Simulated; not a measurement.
# N interstitial in LaSiRu, calculated

Level of theory: PBE, no spin polarisation, scalar-relativistic; plane waves to 420 eV (PAW set soft_2), k-mesh 3×3×3.

The relaxed host crystal (no gap at this level of theory):

```yaml
crystal:
  lattice:
    - [4.25355, 0.00000, 0.00000]
    - [0.00000, 4.25355, 0.00000]
    - [0.00000, 0.00000, 7.17643]
  atoms:
    - { symbol: La, position: [0.50000, 0.00000, 0.68420] }
    - { symbol: La, position: [0.00000, 0.50000, 0.31580] }
    - { symbol: Si, position: [0.50000, 0.00000, 0.16592] }
    - { symbol: Si, position: [0.00000, 0.50000, 0.83408] }
    - { symbol: Ru, position: [0.00000, 0.00000, 0.00000] }
    - { symbol: Ru, position: [0.50000, 0.50000, 0.00000] }
```

Supercell of 24 atoms, rows of the matrix [[0,2,0],[-2,0,0],[1,-1,1]] times the cell vectors; N interstitial at (0.000, 0.000, 0.500) in fractions of the cell above. Atoms are relaxed at the host's cell, from a start shaken by 0.05 Å near the defect.

Distances from the added N (Å), by shell of the perfect crystal:

| shell | perfect crystal | relaxed, charge 0 |
| --- | --- | --- |
| 4 La | 2.50 | 2.34 |
| 4 Si | 3.20 | 3.27 |

```csv
charge,gap of the cell on the mesh (eV)
0,0.00
```

Formation energy of the neutral defect: -0.75 eV, taking atoms from and to the elements' standard states (no corrections for gases), so it belongs to those chemical potentials alone.

A negative value doesn't mean that the atoms enter by themselves: with the elements as reservoirs, compounds of them would form first.

Caveats: small supercell, so energies and levels can be off by tenths of an eV; one random start near the defect, so other minima are possible.

Wall times, where recorded: PBE single point (24 atoms), 4.4 s; PBE cell relaxation (6 atoms), 22 s; PBE relaxation (25 atoms), 3.1 min. They ran on 8 threads of Arm Neoverse V1. Launch command: `dft run input.yaml --threads 8 --pin off --max-ram 14336MiB --backend cpu --events-out ev --progress --plain --runs-dir out`. The times give a sense of scale, and aren't a controlled comparison. The machines were shared, and the program was a development build.
